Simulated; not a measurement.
Varying the input for RbAu

All trials start from this input:

```yaml
crystal:
  lattice:
    - [4.098, 0.0, 0.0]
    - [0.0, 4.098, 0.0]
    - [0.0, 0.0, 4.098]
  atoms:
    - { symbol: Rb, position: [0.5, 0.5, 0.5] }
    - { symbol: Au, position: [0.0, 0.0, 0.0] }
basis:
  ecutwfc: 420
kpoints:
  mp_grid: { grid: [4, 4, 4] }
hamiltonian:
  xc: pbe
scf:
  occupations: { method: gaussian, width: 0.1 }
output:
  forces: true
  stress: true
  eigenvalues: true
```

Command:

```bash
dft run input.yaml --threads 1 --pin off --max-ram 1331MiB --backend cpu --events-out ev --progress --plain --runs-dir out
```

The run converges in 6 SCF iterations on 10 irreducible k-points: pressure 1.21 GPa, gap on the sampled k-points 0.22 eV.

The inputs are trials, many of them unsound on purpose. Their numbers show the effect of the settings and aren't properties of the material. Each trial's input is given as a difference from the reference's; energies are extrapolated to zero smearing where there is one, and pressure is positive in compression. Charged cells sit in a uniform background, and their pressures hang on that convention.

Problem. Trial 1:

```diff
 basis:
-  ecutwfc: 420
+  ecutwfc: "17 Ha"
 kpoints:
-  mp_grid: { grid: [4, 4, 4] }
+  mp_grid: { grid: [2.5, 2, 2] }
+  gamma: true
 scf:
-  occupations: { method: gaussian, width: 0.1 }
+  occupations: { method: fixed }
+  max_iter: 61
```

How does this run end?

Solution. The program refuses the input:

```text
Error: YAML parse error: error: line 12 column 21: invalid u32
```

Next try, with these keys changed back:

```diff
 kpoints:
-  mp_grid: { grid: [2.5, 2, 2] }
+  mp_grid: { grid: [4, 4, 4] }
```

The program refuses the input:

```text
Error: YAML parse error: error: line 13 column 3: unknown field `gamma`, expected one of mp_grid, list, band_path, initial_grid, further_shifts
```

Next try, without the unknown key:

```diff
 kpoints:
-  gamma: true
```

The run converges in 6 SCF iterations on 10 irreducible k-points: energy 0.58 meV per atom below the reference, pressure 1.23 GPa, gap on the sampled k-points 0.22 eV.

Problem. Trial 2:

```diff
+total_charge: 0.1
 kpoints:
-  mp_grid: { grid: [4, 4, 4] }
+  mp_grid: { grid: [4, 4, 4], shift: [1.5, 0, 0] }
 hamiltonian:
+  hubbard: { sites: [{ species: Rb, l: p, u_eff: 3.0, u: 4.0 }] }
 scf:
+  max_iter: 59
```

How does this run end?

Solution. The program refuses the input:

```text
Error: invalid value for `kpoints.mp_grid.shift`: each number counts steps of the mesh from Γ, half a step is 0.5 and a whole step moves no point: type 0.5 for a flag of 1, and leave whole steps out of any other number: each must be finite and in (-1, 1); got [1.5, 0, 0]
```

Next try, with these keys changed back:

```diff
 kpoints:
-  mp_grid: { grid: [4, 4, 4], shift: [1.5, 0, 0] }
+  mp_grid: { grid: [4, 4, 4] }
```

The program refuses the input:

```text
Error: inconsistent input (hamiltonian.hubbard.sites[].u_eff, hamiltonian.hubbard.sites[].u, hamiltonian.hubbard.sites[].exx): hamiltonian.hubbard: set exactly one of `u_eff:` (Dudarev), `u:`/`j:` (Liechtenstein), or `exx:` (on-site exact exchange) on an entry
```

Next try, with these keys changed back:

```diff
 hamiltonian:
-  hubbard: { sites: [{ species: Rb, l: p, u_eff: 3.0, u: 4.0 }] }
```

The run converges in 8 SCF iterations on 10 irreducible k-points: pressure 1.67 GPa (with the neutralising background of the charged cell), no gap.

Problem. Trial 3:

```diff
 kpoints:
-  mp_grid: { grid: [4, 4, 4] }
+  mp_grid: { grid: [3, 2, 4] }
 hamiltonian:
+  hubbard:
+    sites: [{ species: Au, l: d, u_eff: 2.7 }]
+    projectors: ortho-atomic
 scf:
-  occupations: { method: gaussian, width: 0.1 }
+  occupations: { method: methfessel_paxton, width: "0.02 Ry" }
+  n_extra_bands: 1
```

What happens?

Solution. The run converges in 8 SCF iterations on 12 irreducible k-points: pressure 1.66 GPa. It warns that the mesh lowers the symmetry. Under a U the state reached may not be the lowest.

Problem. Trial 4:

```diff
 scf:
-  occupations: { method: gaussian, width: 0.1 }
+  occupations: { method: tetrahedron_uncorrected }
+  mixing: { algorithm: pulay }
+  initial_density: { chi_scale: 0, normalization: atom }
+  max_iter: 94
```

What happens?

Solution. The program refuses the input:

```text
Error: YAML parse error: error: line 17 column 24: unknown variant `pulay`, expected one of auto, anderson, broyden, msr1
```

Next try, with these keys changed back:

```diff
 scf:
-  mixing: { algorithm: pulay }
-  initial_density: { chi_scale: 0, normalization: atom }
```

The run converges in 6 SCF iterations on 10 irreducible k-points: energy 0.12 meV per atom below the reference, pressure 1.23 GPa, gap on the sampled k-points 0.22 eV. It warns that the printed bands weren't solved further after the SCF.

Problem. Trial 5:

```diff
 basis:
-  ecutwfc: 420
+  ecutwfc: 350
 kpoints:
-  mp_grid: { grid: [4, 4, 4] }
+  mp_grid: { grid: [3, 2, 1] }
 scf:
+  mixing: { beta: 0 }
+  algorithm: density_mixing
+  max_iter: 40
```

What happens?

Solution. The program refuses the input:

```text
Error: invalid value for `scf.mixing.beta`: must be finite and in (0, 1]; got 0
```

Next try, with these keys changed back:

```diff
 scf:
-  mixing: { beta: 0 }
```

The run converges in 7 SCF iterations on 4 irreducible k-points: energy 349 meV per atom below the reference, pressure 0.63 GPa, gap on the sampled k-points 1.75 eV. It warns that the cutoff lies under the recommended one, 420 eV for these potentials; that the mesh lowers the symmetry.

Problem. Trial 6:

```diff
 basis:
-  ecutwfc: 420
+  ecutwfc: "11 Ha"
 kpoints:
-  mp_grid: { grid: [4, 4, 4] }
+  mp_grid: { grid: [2, 2, 2] }
 scf:
+  mixing: { ndim: 1 }
+  initial_density: { chi_scale: 0, normalization: atom }
+  max_iter: 54
```

What does the program give?

Solution. The run converges in 21 SCF iterations on 4 irreducible k-points: energy 356 meV per atom above the reference, pressure 3.53 GPa. It warns that the cutoff lies under the recommended one, 420 eV for these potentials.